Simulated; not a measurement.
OH in its lowest state found on the top face of a (100) slab of Al (Fm-3m (No. 225)), 4 planes, outer planes Al (top) and Al (bottom); 1 a cell of 8.06 Å², its atoms last:

```xyz
6
Lattice="2.8394 0.0000 0.0000 0.0000 2.8394 0.0000 0.0000 0.0000 25.9033" Properties=species:S:1:pos:R:3 pbc="T T T"
Al    1.4197    1.4197    8.5000
Al    0.0000    0.0000   10.5078
Al    1.4517    1.4197   12.6056
Al    0.0316    0.0000   14.5798
O     0.0355    1.4197   15.8941
H     0.8902    1.4197   16.3922
```

The calculation used an electronic-structure code, DFT PBEsol, scalar-relativistic, plane waves, PAW. Plane waves to 420 eV, a k mesh through Γ of 10×10×1 on the computed 6-atom cell and Gaussian smearing (0.10 eV); no spin polarisation. The cell repeats along c with a dipole correction in the vacuum.

The clean top face has a work function of 4.36 eV. Adsorption changes the slab's dipole along +c by Δp = +0.0755 e·Å a cell (+0.36 D an adsorbate).

(1) What change of work function does the Helmholtz equation give?

(2) How does that compare with the calculation?

(3) What does the sign say about the electrons?

Spin polarisation was left out, and a magnetic state may lie lower.

## Answers

(1) A sheet of dipoles makes a step in an electron's potential energy of −e·Δp/(ε0·A), and e/ε0 = 180.95 eV·Å for Δp in e·Å: −180.95 × (0.0755)/8.06 = -1.70 eV. This is the change of φ(top) − φ(bottom). If the bottom face is unmoved, φ(top) becomes 2.66 eV.

(2) φ(top) changes by -1.69 eV and φ(bottom) by 0.00 eV, so their difference changes by -1.69 eV. The bottom face hardly moves.

(3) The change of dipole points out of the surface, so the work function falls. The molecule's own dipole can set this sign. Δp also holds the adsorbate's own dipole and the moves of the surface atoms, so it isn't a charge transfer alone.

Wall-clock times, where recorded: PBEsol cell relaxation, 1.8 s on 4 threads; PBEsol relaxation (5 runs, 2 to 6 atoms), 26 s to 4.7 min each on one thread. They ran on AMD EPYC 7R43 (Zen 3) or Arm Neoverse V1 (where recorded). This isn't a like-for-like benchmark. Some hosts were shared, and the program was a development build.
